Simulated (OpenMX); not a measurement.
# Ga in OpenMX: reference runs

How does Ga come out in PBE? The cell is run as given.

All numbers are computed with OpenMX 3.8.5; they aren't measurements. Logs are shortened: lines on timing, memory, paths and dates and some standing lists are left out, and cuts for length are marked.

## Step 1: The cell of the first run

The cell holds a slab with vacuum, 6 atoms: a = 2.900 Å, b = 3.170 Å, c = 25.032 Å, α = 90.00°, β = 90.00°, γ = 90.00°.

## Step 2: Single point, PBE (the (0 1 0) slab of Ga, cut from the database cell, not relaxed)

Input file Ga.dat:

```
System.CurrrentDirectory             ./
System.Name                          Ga
DATA.PATH                            ./DFT_DATA13
level.of.stdout                      1
level.of.fileout                     1
Species.Number                       2
<Definition.of.Atomic.Species
  Ga  Ga7.0-s3p2d2           Ga_PBE13
  E   H7.0-s2p1              E
Definition.of.Atomic.Species>

Atoms.Number                         8
Atoms.SpeciesAndCoordinates.Unit     FRAC
<Atoms.SpeciesAndCoordinates
    1  Ga    0.5000000000    0.2500000000    0.2996114639   6.500  6.500
    2  Ga    0.0000000000    0.7500000000    0.3756097093   6.500  6.500
    3  Ga    0.0000000000    0.2500000000    0.4620008773   6.500  6.500
    4  Ga    0.5000000000    0.7500000000    0.5379991227   6.500  6.500
    5  Ga    0.5000000000    0.2500000000    0.6243902907   6.500  6.500
    6  Ga    0.0000000000    0.7500000000    0.7003885361   6.500  6.500
    7  E     0.0000000000    0.7500000000    0.7882745655   0.000  0.000
    8  E     0.5000000000    0.2500000000    0.2117254345   0.000  0.000
Atoms.SpeciesAndCoordinates>

Atoms.UnitVectors.Unit               Ang
<Atoms.UnitVectors
     2.9000000000    0.0000000000    0.0000000000
     0.0000000000    3.1700000000    0.0000000000
     0.0000000000    0.0000000000   25.0324200000
Atoms.UnitVectors>

scf.XcType                           GGA-PBE
scf.SpinPolarization                 off
scf.ElectronicTemperature            580.226
scf.energycutoff                     500.0
scf.maxIter                          100
scf.EigenvalueSolver                 band
scf.Kgrid                            9 9 1
scf.Mixing.Type                      rmm-diisk
scf.Init.Mixing.Weight               0.05
scf.Min.Mixing.Weight                0.001
scf.Max.Mixing.Weight                0.3
scf.Mixing.History                   25
scf.Mixing.StartPulay                8
scf.criterion                        1.0e-8
MD.Type                              nomd
```

Potentials or basis: OpenMX 2013 PBE set, Ga7.0-s3p2d2, grid cutoff 500 Ry.

Launch:

```
> openmx Ga.dat -nt 1 > Ga.std
```

Ga.out:

```text
Required cutoff energy (Ryd) for 3D-grids = 500.0000
      Used cutoff energy (Ryd) for 3D-grids = 525.8066, 485.1568, 497.9376
  Num. of grids of a-, b-, and c-axes = 40, 42, 336

  Num.Grid1.    40
  Num.Grid2.    42
  Num.Grid3.   336

  Cell_Volume =   1552.946893590741 (Bohr^3)
  GridVol     =      0.002751110568 (Bohr^3)
  Cell vectors (bohr) of the grid cell (gtv)
    gtv_a =  0.137005134172,  0.000000000000,  0.000000000000
    gtv_b =  0.000000000000,  0.142629318662,  0.000000000000
    gtv_c =  0.000000000000,  0.000000000000,  0.140786948307
    |gtv_a| =  0.137005134172
    |gtv_b| =  0.142629318662
    |gtv_c| =  0.140786948307

***********************************************************

***********************************************************
                  SCF history at MD= 1
***********************************************************

   SCF=   1  NormRD=  1.000000000000  Uele= -46.364427070466
   SCF=   2  NormRD=  0.895093004126  Uele= -46.502218949999
   SCF=   3  NormRD=  0.669708395498  Uele= -46.936128863024
   SCF=   4  NormRD=  0.476575387155  Uele= -47.308843663014
   SCF=   5  NormRD=  0.344907498336  Uele= -47.560052440785
   SCF=   6  NormRD=  0.253060450874  Uele= -47.731205491573
   SCF=   7  NormRD=  0.187657176224  Uele= -47.848844341134
   SCF=   8  NormRD=  0.140267931884  Uele= -47.930382135782
   SCF=   9  NormRD=  0.017624984570  Uele= -48.150508626280
   SCF=  10  NormRD=  0.110552306424  Uele= -48.092962909487
   SCF=  11  NormRD=  0.003503994134  Uele= -48.151550433941
   SCF=  12  NormRD=  0.002597767110  Uele= -48.155739952694
   SCF=  13  NormRD=  0.000483475833  Uele= -48.152889750645
   SCF=  14  NormRD=  0.000051495034  Uele= -48.153602921092
   SCF=  15  NormRD=  0.000615671775  Uele= -48.153574706074
   SCF=  16  NormRD=  0.000028001108  Uele= -48.153585139282
   SCF=  17  NormRD=  0.000001392335  Uele= -48.153594489476
   SCF=  18  NormRD=  0.000000441740  Uele= -48.153593677035
   SCF=  19  NormRD=  0.000000028305  Uele= -48.153592970191
   SCF=  20  NormRD=  0.000000035126  Uele= -48.153592957515
   SCF=  21  NormRD=  0.000000007362  Uele= -48.153592957003

***********************************************************
        Total energy (Hartree) at MD = 1
***********************************************************

  Uele.        -48.153592957003

  Ukin.        518.945782814155
  UH0.       -4050.299450461964
  UH1.           0.009001090535
  Una.        -109.571328301834
  Unl.        -369.666477936756
  Uxc0.        -47.369410339246
[... 145 lines left out ...]
   [... 77 higher levels ...]

   [... 38 further k-points ...]

   kloop=40
   k1=   0.00000 k2=  -0.00000 k3=   0.00000

    1   -0.71937572897004  -0.71937572897004
    2   -0.71750330027511  -0.71750330027511
    3   -0.71708802554942  -0.71708802554942
    4   -0.71607312431926  -0.71607312431926
    5   -0.71430515149927  -0.71430515149927
    6   -0.71347436358075  -0.71347436358075
[... 39 lines left out ...]
   46    0.09936316268113   0.09936316268113
   47    0.09999347972104   0.09999347972104
   [... 77 higher levels ...]

***********************************************************
                   Mulliken populations
***********************************************************

  Total spin moment (muB)   0.000000000

                    Up spin      Down spin     Sum           Diff
      1   Ga      6.503079778  6.503079778  13.006159556   0.000000000
      2   Ga      6.503735651  6.503735651  13.007471301   0.000000000
      3   Ga      6.491186922  6.491186922  12.982373843   0.000000000
      4   Ga      6.491186921  6.491186921  12.982373842   0.000000000
      5   Ga      6.503735650  6.503735650  13.007471300   0.000000000
      6   Ga      6.503079779  6.503079779  13.006159558   0.000000000
      7    E      0.001997650  0.001997650   0.003995300   0.000000000
      8    E      0.001997650  0.001997650   0.003995300   0.000000000

 Sum of MulP: up   =    39.00000 down          =    39.00000
              total=    78.00000 ideal(neutral)=    78.00000

  Decomposed Mulliken populations

    1   Ga          Up spin      Down spin     Sum           Diff
            multiple
  s           0    0.842476686  0.842476686   1.684953371   0.000000000
   sum over m      0.842476686  0.842476686   1.684953371   0.000000000
  s           1    0.005951763  0.005951763   0.011903526   0.000000000
   sum over m      0.005951763  0.005951763   0.011903526   0.000000000
  s           2   -0.001885932 -0.001885932  -0.003771864   0.000000000
   sum over m     -0.001885932 -0.001885932  -0.003771864   0.000000000
   sum over m+mul  0.846542517  0.846542517   1.693085033   0.000000000
  px          0    0.218591302  0.218591302   0.437182604   0.000000000
  py          0    0.197680872  0.197680872   0.395361745   0.000000000
  pz          0    0.222576282  0.222576282   0.445152565   0.000000000
   sum over m      0.638848457  0.638848457   1.277696913   0.000000000
  px          1   -0.005331373 -0.005331373  -0.010662745   0.000000000
  py          1   -0.005415849 -0.005415849  -0.010831697   0.000000000
  pz          1   -0.004349459 -0.004349459  -0.008698917   0.000000000
[... 189 lines left out ...]
    8    E          Up spin      Down spin     Sum           Diff
            multiple
  s           0    0.004236526  0.004236526   0.008473052   0.000000000
   sum over m      0.004236526  0.004236526   0.008473052   0.000000000
  s           1    0.002021279  0.002021279   0.004042558   0.000000000
   sum over m      0.002021279  0.002021279   0.004042558   0.000000000
   sum over m+mul  0.006257805  0.006257805   0.012515610   0.000000000
  px          0    0.002616908  0.002616908   0.005233816   0.000000000
  py          0    0.002514218  0.002514218   0.005028435   0.000000000
  pz          0   -0.009391280 -0.009391280  -0.018782561   0.000000000
   sum over m     -0.004260155 -0.004260155  -0.008520310   0.000000000
   sum over m+mul -0.004260155 -0.004260155  -0.008520310   0.000000000

***********************************************************
       xyz-coordinates (Ang) and forces (Hartree/Bohr)
***********************************************************

<coordinates.forces
  8
    1    Ga     1.45000   0.79250   7.50000  -0.000000000005 -0.000000000000 -0.008177635739
    2    Ga     0.00000   2.37750   9.40242  -0.000000000001 -0.000000000000  0.000307175365
    3    Ga     0.00000   0.79250  11.56500  -0.000000000000 -0.000000000000  0.002578837634
    4    Ga     1.45000   2.37750  13.46742   0.000000000000 -0.000000000000 -0.002578837466
    5    Ga     1.45000   0.79250  15.63000  -0.000000000001 -0.000000000000 -0.000307175480
    6    Ga     0.00000   2.37750  17.53242  -0.000000000005 -0.000000000000  0.008177635459
    7     E     0.00000   2.37750  19.73242   0.000000000006  0.000000000000  0.000151111897
    8     E     1.45000   0.79250   5.30000   0.000000000006  0.000000000000 -0.000151111896
coordinates.forces>

***********************************************************
       Fractional coordinates of the final structure
***********************************************************

     1     Ga     0.50000000000000   0.25000000000000   0.29961146390000
     2     Ga     0.00000000000000   0.75000000000000   0.37560970930000
     3     Ga     0.00000000000000   0.25000000000000   0.46200087730000
     4     Ga     0.50000000000000   0.75000000000000   0.53799912270000
     5     Ga     0.50000000000000   0.25000000000000   0.62439029070000
     6     Ga     0.00000000000000   0.75000000000000   0.70038853610000
     7      E     0.00000000000000   0.75000000000000   0.78827456550000
     8      E     0.50000000000000   0.25000000000000   0.21172543450000
```

Wall time 9.9 min (1 thread of Intel Xeon Platinum 8259CL at 2.50GHz (Skylake/Cascade Lake), shared host); peak memory 2.3 GiB.

Results:

- Free energy: -12541.6525 eV
- Largest force: 0.421 eV/Å
- Band gap on the k mesh: none (metal or under the smearing width)
- Work function: 4.39 eV

Forces in eV/Å, atoms in the order of the input:
```
Ga   0.000  0.000 -0.421
Ga   0.000  0.000  0.016
Ga   0.000  0.000  0.133
Ga   0.000  0.000 -0.133
Ga   0.000  0.000 -0.016
Ga   0.000  0.000  0.421
```

Levels at points of the mesh, in eV from the Fermi level:
| k point | band 35 | band 36 | band 37 | band 38 | band 39 | band 40 | band 41 | band 42 | band 43 | band 44 |
| --- | --- | --- | --- | --- | --- | --- | --- | --- | --- | --- |
| (0.00, 0.00, 0.00) | -5.64 | -3.39 | -1.40 | 1.41 | 3.32 | 3.84 | 4.05 | 4.99 | 5.71 | 6.38 |

Caveat: the basis of atomic orbitals isn't converged, which shifts pressures, moduli and gaps.
